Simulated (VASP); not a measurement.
# BaF2 (Frankdicksonite) (Fm-3m) in VASP: further runs, part 2 of 2

VASP 6.6.1. Earlier steps stand in the parts before.

### Step 4. Phonons, LDA, target pressure -1.5 GPa, at which the enthalpy is minimised

File POSCAR:

```
BaF2
1.0
   -0.0000000000      3.0437379868      3.0437379868
    3.0437379868      0.0000000000      3.0437379868
    3.0437379868      3.0437379868     -0.0000000000
  Ba              F
     1     2
Direct
     1.0000000000000000    1.0000000000000000    0.0000000000000000
     0.2500000000000000    0.2500000000000000    0.2500000000000000
     0.7500000000000000    0.7500000000000000    0.7500000000000000
```

File INCAR.step1:

```
  PREC = Accurate
  ENCUT = 600
  EDIFF = 1E-8
  ISMEAR = 0
  SIGMA = 0.03
  LREAL = F
  LASPH = T
  NELM = 80
  ALGO = Fast
  ISIF = 3
  LWAVE = F
  LCHARG = F
  GGA = CA
  PSTRESS = -15.0
  KPAR = 2
  IBRION = 2
  NSW = 40
  EDIFFG = -0.002
```

File INCAR.step2:

```
  PREC = Accurate
  ENCUT = 600
  EDIFF = 1E-8
  ISMEAR = 0
  SIGMA = 0.03
  LREAL = F
  LASPH = T
  NELM = 80
  ALGO = Fast
  ISIF = 2
  LWAVE = F
  LCHARG = F
  GGA = CA
  PSTRESS = -15.0
  KPAR = 2
  IBRION = 6
  NFREE = 2
  POTIM = 0.015
  NSW = 1
```

File KPOINTS:

```
regular mesh
0
Gamma
  8 8 8
```

Potentials or basis: VASP PAW LDA potentials, release 64 (Ba_sv, F).

Command:

```bash
> cat potpaw_LDA.64/Ba_sv/POTCAR potpaw_LDA.64/F/POTCAR > POTCAR
> cp INCAR.step1 INCAR
> mpirun -np 2 vasp_std > vasp.out
> cp CONTCAR POSCAR
> cp INCAR.step2 INCAR
> mpirun -np 2 vasp_std > vasp.out
```

OUTCAR:

```text
PREC = Accurate
   ENCUT = 600
   EDIFF = 1E-8
   ISMEAR = 0
   LREAL = F
   LASPH = T
   NELM = 80
   ISIF = 2
   GGA = CA
   PSTRESS = -15.0
   IBRION = 6
   NFREE = 2
   POTIM = 0.015
   NSW = 1

 ion  position               nearest neighbor table
   1  0.000  0.000  0.000-   3 2.66   3 2.66   3 2.66   2 2.66   3 2.66   2 2.66   2 2.66   2 2.66

   2  0.250  0.250  0.250-   1 2.66   1 2.66   1 2.66   1 2.66
   3  0.750  0.750  0.750-   1 2.66   1 2.66   1 2.66   1 2.66

  LATTYP: Found a face centered cubic cell.
 ALAT       =     6.1326430296

  Lattice vectors:

 A1 = (   0.0000000000,   3.0663215148,   3.0663215148)
 A2 = (   3.0663215148,   0.0000000000,   3.0663215148)
[... 818 lines left out ...]
  -------------------------------------------------------------------------------------
  Total       -0.5457581     -0.5457693     -0.5457693      0.0000000      0.0482290     -0.0000000
  in kB      -15.1644869    -15.1647973    -15.1647973      0.0000000      1.3400963     -0.0000000
  external PRESSURE =      -0.1646938 kB  Pullay stress =     -15.0000000 kB
[... 22 lines left out ...]
  energy  without entropy=      -18.6255594031  energy(sigma->0) =      -18.62555940

  enthalpy is  TOTEN    =       -19.1653977650 eV   P V=       -0.5398383619

 INTERNAL STRAIN TENSORS FROM DISPLACED ATOMS
 ============================================

 INTERNAL STRAIN TENSOR FOR ION    1 for displacements in x,y,z  (eV/Angst):
          X           Y           Z          XY          YZ          ZX
  --------------------------------------------------------------------------------
  x     0.00000     0.00000     0.00000     0.00000     0.00000     0.00000
  y     0.00000     0.00000     0.00000     0.00000     0.00000     0.00000
  z     0.00000     0.00000     0.00000     0.00000     0.00000     0.00000

 INTERNAL STRAIN TENSOR FOR ION    3 for displacements in x,y,z  (eV/Angst):
          X           Y           Z          XY          YZ          ZX
  --------------------------------------------------------------------------------
  x     0.00000    -0.00000    -0.00000    -0.00000     3.21618     0.00000
  y    -0.00000     0.00000    -0.00000     0.00000    -0.00000     3.21618
  z    -0.00000    -0.00000     0.00000     3.21618     0.00000     0.00000

 Eigenvectors and eigenvalues of the dynamical matrix
 ----------------------------------------------------

   1 f  =    7.520223 THz    47.250958 2PiTHz  250.847654 cm-1    31.101131 meV
             X         Y         Z           dx          dy          dz
      0.000000  0.000000  0.000000    -0.000000    0.000000   -0.000000
      1.533161  1.533161  1.533161    -0.654969    0.266488    0.000000
      4.599482  4.599482  4.599482     0.654969   -0.266488   -0.000000
[... 43 lines left out ...]
   9 f/i=    0.001746 THz     0.010969 2PiTHz    0.058234 cm-1     0.007220 meV
             X         Y         Z           dx          dy          dz
      0.000000  0.000000  0.000000     0.801919   -0.297347    0.227031
      1.533161  1.533161  1.533161     0.298485   -0.110677    0.084504
      4.599482  4.599482  4.599482     0.298485   -0.110677    0.084504

 ELASTIC MODULI CONTR FROM IONIC RELAXATION (kBar)
 Direction    XX          YY          ZZ          XY          YZ          ZX
 --------------------------------------------------------------------------------
 XX          -0.0000     -0.0000     -0.0000      0.0000     -0.0000      0.0000
 YY          -0.0000     -0.0000     -0.0000      0.0000      0.0000     -0.0000
 ZZ          -0.0000     -0.0000     -0.0000     -0.0000      0.0000      0.0000
 XY           0.0000      0.0000     -0.0000   -130.7584      0.0000     -0.0000
 YZ          -0.0000      0.0000      0.0000      0.0000   -130.7584      0.0000
 ZX           0.0000     -0.0000      0.0000     -0.0000      0.0000   -130.7584
 --------------------------------------------------------------------------------
```

OUTCAR.step1:

```text
PREC = Accurate
   ENCUT = 600
   EDIFF = 1E-8
   ISMEAR = 0
   LREAL = F
   LASPH = T
[... 761 lines left out ...]
  --------------------------------------------------------------------------------------
  -------------------------------------------------------------------------------------
  Total       -0.5399270     -0.5399270     -0.5399270      0.0000000     -0.0000000      0.0000000
  in kB      -15.0024634    -15.0024634    -15.0024634      0.0000000     -0.0000000      0.0000000
  external PRESSURE =      -0.0024634 kB  Pullay stress =     -15.0000000 kB
[... 22 lines left out ...]
  energy  without entropy=      -18.6237154914  energy(sigma->0) =      -18.62371549

  enthalpy is  TOTEN    =       -19.1635538533 eV   P V=       -0.5398383619

 reached required accuracy - stopping structural energy minimisation
```

It took 3.4 min on 2 MPI ranks of Intel Xeon Platinum 8488C (Sapphire Rapids), shared host; peak memory 0.29 GiB.

What came out:

```
Relaxed volume                                          : 19.22 Å³/atom
Relaxed cell                                            : a = 4.336 Å, b = 4.336 Å, c = 4.336 Å, α = 60.00°, β = 60.00°, γ = 60.00°
Space group after relaxing (to 0.05 Å)                  : Fm-3m (No. 225)
Highest phonon frequency at Γ, LO-TO splitting left out : 251 cm⁻¹
```

The path:
| step | energy change (eV) | largest force (eV/Å) | pressure (GPa) | volume (Å³) |
| --- | --- | --- | --- | --- |
| 1 | 0.0000 | 0.0000 | -0.02 | 56.40 |
| 2 | 0.0077 | 0.0000 | -1.68 | 57.83 |
| 3 | 0.0061 | 0.0000 | -1.50 | 57.66 |

Final structure:
```
Ba F
1.0
     0.00000    3.06632    3.06632
     3.06632    0.00000    3.06632
     3.06632    3.06632    0.00000
Ba F
1 2
Direct
  0.00000 0.00000 0.00000
  0.25000 0.25000 0.25000
  0.75000 0.75000 0.75000
```

Phonon frequencies in cm⁻¹ (negative: imaginary):
| q point | frequencies |
| --- | --- |
| (0.000, 0.000, 0.000) | 0 0 0 194 194 194 251 251 251 |
